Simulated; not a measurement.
# ZnNi: a hydrostatic pressure series

One table from this session's results is given with a row withheld; the runs are named, their logs left out.

Computed with an electronic-structure code (DFT PBE, scalar-relativistic, plane waves, PAW, unless a step's input says otherwise).

1 further run of the same task is left out (set aside as unsound or not needed).

### The starting structure

It takes space group P4/mmm (No. 123, tetragonal). The conventional cell has a = 2.713 Å, b = 2.713 Å, c = 3.280 Å, α = 90.00°, β = 90.00°, γ = 90.00°. Zn (site symmetry 4/mmm) is surrounded by 8 Ni at 2.52 Å and 4 Zn at 2.71 Å. Ni (site symmetry 4/mmm) is surrounded by 8 Zn at 2.52 Å and 4 Ni at 2.71 Å.

Structure file:

```
Zn Ni
1.0
     2.71344    0.00000    0.00000
     0.00000    2.71344    0.00000
     0.00000    0.00000    3.27957
Zn Ni
1 1
Direct
  0.50000 0.50000 0.50000
  0.00000 0.00000 0.00000
```

This cell was relaxed beforehand with the same method: volume 12.07 Å³/atom, gap on the mesh none (metal).

Set-up of the first run:

Input file input.yaml:

```yaml
crystal:
  lattice:
    - [2.7309092809, 0.0, 0.0]
    - [0.0, 2.7309092809, 0.0]
    - [0.0, 0.0, 3.3006845884]
  atoms:
    - { symbol: Zn, position: [0.5, 0.5, 0.5] }
    - { symbol: Ni, position: [0.0, 0.0, 0.0] }
basis:
  ecutwfc: 420
kpoints:
  mp_grid: { grid: [16, 16, 14] }
hamiltonian:
  xc: pbe
scf:
  occupations: { method: gaussian, width: 0.1 }
output:
  forces: true
  stress: true
  eigenvalues: true
relax:
  adjacent_minimum: "off"
  f_tol: 0.008
  max_steps: 50
  cell: { stress_tol: 0.08, p_target: -2.0 }
```

Steps of the session up to this table: -2 GPa; 2 GPa; 5 GPa; Relaxing at 10 GPa; Target pressure 20 GPa; 40 GPa.

One of the session's tables, all rows but one given; the rest of the session is left out.

Lengths are those of the vectors of the cell that was run:

```
P (GPa)  V (Å³/atom)  a (Å)  b (Å)  c (Å)  ΔH (eV/atom)
     -2        12.24  2.725  2.725  3.297        -0.152
      0        12.07  2.713  2.713  3.280         0.000
      2            ?      ?      ?      ?             ?
      5        11.70  2.686  2.686  3.244         0.371
     10        11.39  2.662  2.662  3.213         0.731
     20        10.87  2.622  2.622  3.162         1.425
     40        10.12  2.561  2.561  3.086         2.732
```

Q: Estimate the row for P (GPa) = 2 from the others.

Worked estimate for «V (Å³/atom)». A straight line through the neighbours (0, 12.07) and (5, 11.70) gives 12.07 + (11.70 − 12.07) × (2 − 0) / (5 − 0) = 11.92; a parabola fitted to 4 rows on both sides gives 11.91.

**Answer.** V (Å³/atom): 11.92; a (Å): 2.702; b (Å): 2.702; c (Å): 3.264; ΔH (eV/atom): 0.150. In «V (Å³/atom)» the line misses by 0.00 and the parabola by -0.01.

ΔH is E + PV over the energy at zero pressure; a, b and c are the vectors of the computed cell. 

Caveats from the session: Other structures may take over in this range; these runs cannot find them. The final runs have no spin polarisation, so no magnetic state was tried and one may lie lower.

Time and hardware: 7 timed runs behind this (inputs of 2 atoms) needed 26 to 56 s of wall time each (median 34 s), on 1 to 2 threads of Arm Neoverse N1 (where recorded). Among them: PBE cell relaxation, 56 s on 2 threads. Launch command of the longest: `dft run input.yaml --threads 2 --pin off --max-ram 5120MiB --backend cpu --events-out ev --progress --plain --runs-dir out`. Some hosts were shared, and the program was a development build.
